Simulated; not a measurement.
Theory: DFT PBE, scalar-relativistic, plane waves, PAW. All cells share a 420 eV cutoff and Γ-centred k meshes spaced at most about 0.3 Å⁻¹ (about 0.25 or finer for metals, 2π included). No spin polarisation.

Each guess is relaxed in cell and atoms at zero pressure, on a coarse mesh first where it starts far from rest and then on a converged one. The steps can't lower the symmetry of the start, but it can rise. Energies are static (0 K, no zero-point motion).

This guess for Ca2GeN2 isn't its lowest structure:

```
CELL_PARAMETERS angstrom
2.90105 -3.49083 0.00000
2.90105 3.49083 0.00000
0.00000 0.00000 5.13244
ATOMIC_POSITIONS crystal
Ca 0.72523 0.27477 0.00000
Ca 0.27477 0.72523 0.00000
Ge 0.50000 0.50000 0.50000
N 0.00000 0.50000 0.50000
N 0.50000 0.00000 0.50000
```

Task: What does it relax into?

Result: Cmmm at 20.8 Å³/atom → Cmmm at 16.9 Å³/atom. Conventional cell: a = 6.180 Å, b = 7.745 Å, c = 3.534 Å. Around Ca lie 4 N at 2.38 Å and 2 Ge at 2.95 Å; Ge is surrounded by 4 N at 2.48 Å and 4 Ca at 2.95 Å; around N lie 4 Ca at 2.38 Å and 2 Ge at 2.48 Å.

```xyz
5
Lattice="3.0898 -3.8723 0.0000 3.0898 3.8723 0.0000 0.0000 0.0000 3.5344" Properties=species:S:1:pos:R:3 pbc="T T T"
Ca    3.0898   -2.3568    0.0000
Ca    3.0898    2.3568    0.0000
Ge    3.0898    0.0000    1.7672
N     1.5449    1.9361    1.7672
N     1.5449   -1.9361    1.7672
```

Task: Compare it with the lowest Ca2GeN2 structure at this level.

Result: It lies 0.75 eV/atom above the lowest of the 11 forms computed, a structure that the Crystallography Open Database (COD) lists. Space group P4_2/mbc (No. 135), tetragonal, a = 11.237 Å, c = 5.050 Å. Ca on its first site has 5 N at 2.39–2.61 Å and 1 Ge at 2.99 Å; Ca on its second site is surrounded by 5 N at 2.41–2.59 Å, 1 Ge at 2.93 Å and 3 Ge at 3.25–3.28 Å; around Ge lie 2 N at 1.87–1.90 Å, 2 Ge at 2.90 Å, 2 Ca at 2.93–2.99 Å and 6 Ca at 3.25–3.41 Å; N on its first site is surrounded by 1 Ge at 1.90 Å and 5 Ca at 2.39–2.61 Å; 1 more site not described. That form has 15.9 Å³/atom and no gap on its mesh, nor has the guess's end. Counting N atoms around Ca and Ge (those within 1.25 times the shortest such distance or 1.15 times the sum of covalent radii, 1.27 where that leaves under three; the shortest distance is added where it exceeds 1.18 times the sum of covalent radii), the guess's end has Ca 4, Ge 4 from 2.5 Å and the lowest form has Ca 5, Ge 2.

The zero gap of Cmmm may come from the functional, which often closes small gaps. Some candidate types were left out of the draw beforehand, so a known form may be missing.
